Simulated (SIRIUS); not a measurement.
# TiS2 (P-3m1) in SIRIUS: reference runs

Aim: a first look at TiS2 with PBEsol, on the cell as given.

All numbers are computed with SIRIUS 7.10.0; they aren't measurements. Logs are shortened: lines on timing, memory, paths and dates and some standing lists are left out, and cuts for length are marked. The log counts tension as positive stress, the text compression.

## Step 1: Starting point

Symmetry: P-3m1, No. 164, trigonal system. Conventional cell: a = 3.412 Å, b = 3.412 Å, c = 5.695 Å, α = 90.00°, β = 90.00°, γ = 120.00°. Ti (site symmetry -3m) is surrounded by 6 S at 2.43 Å. S (site symmetry 3m) has 3 Ti at 2.43 Å as nearest neighbours.

## Step 2: Single point, PBEsol

Contents of sirius.json:

```json
{
  "control": {
    "processing_unit": "cpu",
    "verbosity": 2,
    "num_bands_to_print": 20,
    "print_forces": true,
    "print_stress": true
  },
  "parameters": {
    "electronic_structure_method": "pseudopotential",
    "xc_functionals": ["XC_GGA_X_PBE_SOL", "XC_GGA_C_PBE_SOL"],
    "gk_cutoff": 9.2,
    "pw_cutoff": 18.4,
    "ngridk": [9, 9, 5],
    "shiftk": [0, 0, 0],
    "smearing": "fermi_dirac",
    "smearing_width": 0.0018374661,
    "num_bands": 20,
    "num_mag_dims": 0,
    "num_dft_iter": 100,
    "energy_tol": 1e-08,
    "density_tol": 1e-06
  },
  "iterative_solver": {
    "type": "davidson",
    "min_tolerance": 1e-09,
    "tolerance_scale": [0.1, 0.25]
  },
  "mixer": {
    "type": "anderson",
    "beta": 0.7,
    "max_history": 8
  },
  "settings": {
    "tol_ne": 1e-10,
    "pseudo_grid_cutoff": 6.5
  },
  "unit_cell": {
    "lattice_vectors": [
      [6.447745537223, 0.0, 0.0],
      [-3.223872768612, 5.583911432349, 0.0],
      [0.0, 0.0, 10.761990279744]
    ],
    "atom_coordinate_units": "lattice",
    "atom_types": ["Ti", "S"],
    "atom_files": {
      "S": "S.json",
      "Ti": "Ti.json"
    },
    "atoms": {
      "Ti": [
        [0.0, 0.0, 0.0]
      ],
      "S": [
        [0.6666666667, 0.3333333333, 0.75],
        [0.3333333333, 0.6666666667, 0.25]
      ]
    }
  }
}
```

Potentials or basis: PseudoDojo 0.4.1 PBEsol standard (scalar relativistic).

Run with:

```
> upf_to_json S.upf
> upf_to_json Ti.upf
> OMP_NUM_THREADS=1 sirius.scf --input=sirius.json --output=out.json --task=0
```

Standard output:

```text
[info] SIRIUS version : 7.10.0
[info] number of MPI ranks           : 1
[info] MPI grid                      : 1 1
[info] maximum number of OMP threads : 1
[fft] FFT context for density and potential
[fft] =====================================
[fft]   comm size                             : 1
[fft]   plane wave cutoff                     : 18.4
[fft]   grid size                             : 40 40 72   total : 115200
[fft]   grid limits                           : -19 20   -19 20   -35 36
[fft]   number of G-vectors within the cutoff : 20339
[fft]   local number of G-vectors             : 20339
[fft]   number of G-shells                    : 2075
[fft] FFT context for coarse grid
[fft] =====================================
[fft]   comm size                             : 1
[fft]   plane wave cutoff                     : 18.4
[fft]   grid size                             : 40 40 72   total : 115200
[fft]   grid limits                           : -19 20   -19 20   -35 36
[fft]   number of G-vectors within the cutoff : 20339
[fft]   local number of G-vectors             : 20339
[fft]   number of G-shells                    : 2075
[unit cell] lattice vectors
[unit cell]   a1 :       6.4477455372      0.0000000000      0.0000000000
[unit cell]   a2 :      -3.2238727686      5.5839114323      0.0000000000
[unit cell]   a3 :       0.0000000000      0.0000000000     10.7619902797
[unit cell] reciprocal lattice vectors
[unit cell]   b1 :       0.9744778653      0.5626150579     -0.0000000000
[unit cell]   b2 :       0.0000000000      1.1252301157      0.0000000000
[unit cell]   b3 :       0.0000000000     -0.0000000000      0.5838311636
[unit cell] unit cell volume :       387.47082391 [a.u.^3]
[unit cell] 1/sqrt(omega)    :         0.05080196
[unit cell] MT volume        :         0.00000000 ( 0.00%)
[unit cell] IT volume        :       387.47082391 (100.00%)
[unit cell] number of atom types : 2
[unit cell] type id : 0 symbol : Ti mt_radius :  15.850000 num_atoms : 1
[unit cell] type id : 1 symbol :  S mt_radius :  11.450000 num_atoms : 2
[unit cell] total number of atoms : 3
[unit cell] number of symmetry classes : 2
[unit cell] number of PAW atoms : 0
[unit cell] atom id  type id  class id             position                      vector_field
[unit cell] ------------------------------------------------------------------------------------------
[unit cell]      0        0        0      0.00000   0.00000   0.00000      0.00000   0.00000   0.00000
[unit cell]      1        1        1      0.66667   0.33333   0.75000      0.00000   0.00000   0.00000
[unit cell]      2        1        1      0.33333   0.66667   0.25000      0.00000   0.00000   0.00000
[unit cell] atom id         position (Cartesian, a.u.)
[unit cell] ---------------------------------------------
[unit cell]      0       0.000000    0.000000    0.000000
[unit cell]      1       3.223873    1.861304    8.071493
[... 345 lines left out ...]
[find] Hartree energy of density residual : 1.266526614692e-12
[find] bands are converged : true
[find] iterative solver converged : true
[find] converged after 13 SCF iterations!
[find] Charges and magnetic moments
[find] --------------------------------------------------------------------------------
[find] total charge          : 24.000000
[find] Energy
[find] --------------------------------------------------------------------------------
[find] valence_eval_sum               :      -7.89990572
[find] <rho|V^{XC}>                   :     -15.71147643
[find] <rho|E^{XC}>                   :     -14.90951775
[find] <mag|B^{XC}>                   :       0.00000000
[find] <rho|V^{H}>                    :      46.67275810
[find] one-electron contribution      :     -38.86118739 (Ha),     -77.72237477 (Ry)
[find] hartree contribution           :      23.33637905
[find] xc contribution                :     -14.90951775
[find] ewald contribution             :     -51.04853733
[find] PAW contribution               :       0.00000000
[find] smearing (-TS)                 :      -0.00020761
[find] SCF correction                 :       0.00000304
[find] Total energy                   :     -81.48286038 (Ha),    -162.96572075 (Ry)
[find] Free energy (E-TS)             :     -81.48306799 (Ha),    -162.96613598 (Ry)
[find] band gap (eV)                  :       0.00000000
[find] Efermi                         :       0.28446402
[ground_state] === stress tensor components [kbar] ===
[ground_state] === stress_kin ===
[ground_state] -15569.332747   -0.000000    0.000000
[ground_state]    -0.000000-15569.332747    0.000000
[ground_state]     0.000000    0.000000-15668.480176
[ground_state] === stress_har ===
[ground_state] -10188.348431   -0.000000    0.000000
[ground_state]    -0.000000-10188.348431    0.000000
[ground_state]     0.000000    0.000000 2657.172104
[ground_state] === stress_ewald ===
[ground_state]  7496.024195    0.000000    0.000000
[ground_state]     0.000000 7496.024195    0.000000
[ground_state]     0.000000    0.00000023769.570073
[ground_state] === stress_vloc ===
[ground_state] 19372.890788    0.000000    0.000000
[ground_state]     0.00000019372.890788   -0.000000
[ground_state]     0.000000   -0.000000-9678.800364
[ground_state] === stress_xc ===
[ground_state]   652.847209    0.000000    0.000000
[ground_state]     0.000000  652.847209   -0.000000
[ground_state]     0.000000   -0.000000  654.120423
[ground_state] === stress_core ===
[ground_state]  2613.021485    0.000000    0.000000
[ground_state]     0.000000 2613.021485    0.000000
[ground_state]     0.000000    0.000000 2613.469798
[ground_state] === stress_nonloc ===
[ground_state] -4336.003648   -0.000000   -0.000000
[ground_state]    -0.000000-4336.003649    0.000000
[ground_state]    -0.000000    0.000000-4321.845658
[ground_state] === stress_us_nl ===
[ground_state] -4336.003648   -0.000000   -0.000000
[ground_state]    -0.000000-4336.003649    0.000000
[ground_state]    -0.000000    0.000000-4321.845658
[ground_state] === stress_total ===
[ground_state]    41.098851    0.000000    0.000000
[ground_state]     0.000000   41.098851    0.000000
[ground_state]     0.000000    0.000000   25.206199
[ground_state] ==== total Forces in Ha/bohr =====
[ground_state] atom:    0, force:       0.0000000      0.0000000      0.0000000
[ground_state] atom:    1, force:       0.0000000      0.0000000      0.0053591
[ground_state] atom:    2, force:      -0.0000000     -0.0000000     -0.0053591
[ground_state] ==== ultrasoft contribution from Qij =====
[ground_state] atom:    0, force:       0.0000000      0.0000000      0.0000000
[ground_state] atom:    1, force:       0.0000000      0.0000000      0.0000000
[ground_state] atom:    2, force:       0.0000000      0.0000000      0.0000000
[ground_state] ==== non-local contribution from Beta-projector =====
[ground_state] atom:    0, force:       0.0000000      0.0000000      0.0000000
[ground_state] atom:    1, force:       0.0000000      0.0000000      0.0517733
[ground_state] atom:    2, force:      -0.0000000     -0.0000000     -0.0517733
[ground_state] ==== contribution from local potential =====
[ground_state] atom:    0, force:       0.0000000      0.0000000      0.0000000
[ground_state] atom:    1, force:      -0.0000000      0.0000000      4.7074569
[ground_state] atom:    2, force:       0.0000000      0.0000000     -4.7074569
[ground_state] ==== contribution from core density =====
[ground_state] atom:    0, force:       0.0000000      0.0000000      0.0000000
[ground_state] atom:    1, force:       0.0000000      0.0000000      0.0007041
[ground_state] atom:    2, force:      -0.0000000      0.0000000     -0.0007041
[ground_state] ==== Ewald forces from ions =====
[ground_state] atom:    0, force:       0.0000000      0.0000000      0.0000000
[ground_state] atom:    1, force:       0.0000000     -0.0000000     -4.7545752
[ground_state] atom:    2, force:      -0.0000000      0.0000000      4.7545752
[~DFT_ground_state] local op. applied: 36310
[~DFT_ground_state] evp. work count: 7806.2
[~DFT_ground_state] number of iterative solver steps: 2974
```

Wall time 2.7 min (1 thread of Arm Neoverse V1, shared host); peak memory 0.73 GiB.

Results:

| Property | Result |
| --- | --- |
| Free energy | -2217.2672 eV |
| Pressure | -3.6 GPa |
| Largest force | 0.276 eV/Å |
| Band gap on the k mesh | none (metal or under the smearing width) |

Forces in eV/Å, atoms in the order of the input:
```
Ti   0.000  0.000  0.000
S    0.000  0.000  0.276
S    0.000  0.000 -0.276
```
